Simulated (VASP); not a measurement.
Input of a VASP 6.6.1 run:

Contents of POSCAR:

```
InGaN2
1.0
    3.3992882054      0.0000000000      0.0000000000
   -1.6996441027      2.9438699407      0.0000000000
    0.0000000000      0.0000000000      5.5516130000
In Ga N
1 1 2
Direct
    0.0000000000      0.0000000000      0.9984020000
    0.6666666667      0.3333333333      0.4953560000
    0.0000000000      0.0000000000      0.6022240000
    0.6666666667      0.3333333333      0.1456170000
```

Contents of INCAR.step1:

```
PREC     = Accurate       # precision mode
ENCUT    = 500            # plane-wave cutoff, eV
EDIFF    = 1E-8           # SCF threshold, eV
ISMEAR   = 0              # smearing method
SIGMA    = 0.01           # smearing width, eV
LREAL    = False          # projectors in reciprocal space
LASPH    = True           # aspherical terms in the spheres
NELM     = 60             # most SCF steps
ALGO     = Normal         # electronic algorithm
LWAVE    = True           # write WAVECAR
LCHARG   = False          # write CHGCAR
GGA      = PS             # functional
KPAR     = 4
```

File INCAR.step2:

```
PREC     = Accurate       # precision mode
ENCUT    = 500            # plane-wave cutoff, eV
EDIFF    = 1E-8           # SCF threshold, eV
ISMEAR   = 0              # smearing method
SIGMA    = 0.01           # smearing width, eV
LREAL    = False          # projectors in reciprocal space
LASPH    = True           # aspherical terms in the spheres
NELM     = 1              # most SCF steps
ALGO     = Exact          # electronic algorithm
LWAVE    = True           # write WAVECAR
LCHARG   = False          # write CHGCAR
GGA      = PS             # functional
NBANDS   = 249            # bands
LOPTICS  = True           # frequency-dependent dielectric function
ISTART   = 1            
KPAR     = 4
```

File INCAR.step3:

```
PREC     = Accurate       # precision mode
ENCUT    = 500            # plane-wave cutoff, eV
EDIFF    = 1E-8           # SCF threshold, eV
ISMEAR   = 0              # smearing method
SIGMA    = 0.01           # smearing width, eV
LREAL    = False          # projectors in reciprocal space
LASPH    = True           # aspherical terms in the spheres
ALGO     = EVGW0          # electronic algorithm
LWAVE    = False          # write WAVECAR
LCHARG   = False          # write CHGCAR
GGA      = PS             # functional
NELMGW   = 1            
NBANDS   = 249            # bands
ENCUTGW  = 150            # cutoff of the response function
NOMEGA   = 50             # frequency points
PRECFOCK = Fast         
ISTART   = 1            
NBANDSGW = 26           
KPAR     = 4
```

KPOINTS

```
regular mesh
0
Gamma
  4 4 4
```

Potentials or basis: VASP PAW PBE potentials, release 64 (In_d_GW, Ga_d_GW, N_GW).

The run is started by

```bash
$ cat potpaw_PBE.64/In_d_GW/POTCAR potpaw_PBE.64/Ga_d_GW/POTCAR potpaw_PBE.64/N_GW/POTCAR > POTCAR
$ cp INCAR.step1 INCAR
$ mpirun -np 4 vasp_std > vasp.out
$ cp INCAR.step2 INCAR
$ mpirun -np 4 vasp_std > vasp.out
$ cp INCAR.step3 INCAR
$ mpirun -np 4 vasp_std > vasp.out
```

What does it give for the quasiparticle gap?

0.83 eV.

Estimate the least direct quasiparticle gap.

0.83 eV.

Estimate the band gap on the k mesh, mean-field level.

0.18 eV, direct.

Caveat: the k mesh is coarse (spacing up to 0.53 Å⁻¹), so the values aren't converged; bands, screening cutoff and mesh are small and nothing is extrapolated, so the quasiparticle values aren't converged; spin-orbit coupling is left out, which moves the levels of the heavy elements.

Time and hardware: the VASP run behind this (4 atoms in its input) took 4.8 min of wall time on 4 MPI ranks of Intel Xeon 6975P-C (Granite Rapids). The host was shared with other jobs.
